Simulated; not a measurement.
## CdTe, space group P3_121: a comparison of functionals at one structure, step by step

With the DFT code, driven from Python.

Typed at the interpreter:
```pycon
>>> from dataclasses import dataclass
>>> import dft as az
>>> from pymatgen.core import Lattice, Structure
>>> from pymatgen.io.ase import AseAtomsAdaptor
>>> @dataclass
... class Settings:
...     mesh: tuple[int, ...] = (6, 6, 2)
...     filling: str = "fermi_dirac"
...     width_ev: float = 0.05
...
>>> cfg = Settings()
>>> pmg_structure = Structure(
...     Lattice([(4.624026, 0.0, 0.0), (-2.312013, 4.004524, 0.0), (0.0, 0.0, 10.500072)]),
...     ["Cd", "Cd", "Cd", "Te", "Te", "Te"],
...     [
...         (0.506117, 0.0, 1 / 3),
...         (0.0, 0.506117, 2 / 3),
...         (0.493883, 0.493883, 0.0),
...         (0.502643, 0.0, 5 / 6),
...         (0.0, 0.502643, 1 / 6),
...         (0.497357, 0.497357, 0.5),
...     ],
... )
>>> structure = az.Crystal.from_ase(AseAtomsAdaptor.get_atoms(pmg_structure))
>>> model = (
...     structure.calculation()
...     .kpoints(*cfg.mesh)
...     .occupations(cfg.filling, width=cfg.width_ev)
...     .pseudopotentials("paw")
...     .basis(34 * az.Ry)
...     .stress()
... )
>>> rows = []
>>> for value in ["lda", "blyp", "pbesol"]:
...     data = model.functional(value).run(threads=1, backend="cpu").report
...     rows.append((value, data["free_energy_ev"] / len(data["lattice"]["sites"]), data["n_iterations"], sum(data["stress_gpa"][i][i] for i in range(3)) / 3, data["n_kpoints"]))
...
>>> print("  functional   F/atom (eV)    iterations       P (GPa)      k-points")
  functional   F/atom (eV)    iterations       P (GPa)      k-points
>>> for row in rows:
...     print(f"{str(row[0]):>12s}  {row[1]:12.5f}  {row[2]:12d}  {row[3]:12.3f}  {row[4]:12d}")
...
         lda   -7472.77552             7        -4.135            14
        blyp   -7634.01396             7         2.737            14
      pbesol   -7543.06743             6        -2.620            14
```

From lowest to highest: LDA (-4.1 GPa), PBEsol (-2.6 GPa) and BLYP (2.7 GPa). At a fixed cell a lower pressure usually means a smaller equilibrium volume, so LDA prefers the smallest cell and BLYP the largest.

BLYP can be off by several per cent in the lattices of metals, and by several GPa in the pressure at a fixed cell. The mesh is modest for a metal, so energies can be off by several to tens of meV an atom and pressures by half a GPa or more; differences at equal mesh fare better. Pressure is positive in compression. The structure comes from a database of computed cells and needn't be a stable or known phase. Total energies of different functionals can't be compared; pressures, moments and gaps at this one structure can. Run time: 32 s on 1 thread of Intel(R) Xeon(R) Processor @ 2.30GHz, on a shared host, peak memory 0.74 GiB.
